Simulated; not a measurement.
LaP under changes of volume

One of the cells (27.339 Å³/atom); the others are scaled copies at fixed shape and fractional positions:

```
CELL_PARAMETERS angstrom
0.00000 3.01250 3.01250
3.01250 0.00000 3.01250
3.01250 3.01250 0.00000
ATOMIC_POSITIONS crystal
La 0.00000 0.00000 0.00000
P 0.50000 0.50000 0.50000
```

* Program: an electronic-structure code
* Functional: r2SCAN
* Potentials or basis: all-electron LAPW, scalar-relativistic
* Cutoff: 152 eV (chosen from the basis error)
* Basis error allowed: 0.001 eV/atom
* k mesh: 8 × 8 × 8
* Occupations: fermi-dirac, width 0.05 eV
* Spin: no spin polarisation

| volume (Å³/atom) | energy over the lowest point (meV/atom) | pressure (GPa) |
| --- | --- | --- |
| 25.699 | 51.10 | 7.6 |
| 26.245 | 28.62 | 5.5 |
| 26.792 | 13.02 | 3.6 |
| 27.339 | 3.67 | 1.9 |
| 27.886 | 0.00 | 0.3 |
| 28.432 | ? | ? |
| 28.979 | 7.67 | -2.5 |

**Question.** What does the run at 28.432 Å³/atom give?

**Answer.** Energy over the lowest point 1.49 meV/atom; pressure -1.2 GPa.

Worked out: A Birch-Murnaghan fit of order 3 (a polynomial in V^(-2/3)) to the other rows has its minimum at 27.99 Å³/atom with B0 = V·E''(V) = 76 GPa and B' = 3.9. It gives 1.49 meV/atom at 28.432 Å³/atom, against the run's 1.49, and -dE/dV = -1.1 GPa, against -1.2.

Energies are extrapolated to zero smearing.

Timing: 7 timed runs behind this (r2SCAN single point; inputs of 2 atoms) needed 3.3 to 4 s of wall time each (median 3.7 s), on 2 threads of AMD EPYC 7R43 (Zen 3). Launch command: `dft run input.yaml --threads 2 --pin off --max-ram 6144MiB --backend cpu --events-out ev --progress --plain --runs-dir out`. The hosts were shared, so the times are rough. The program was a development build.
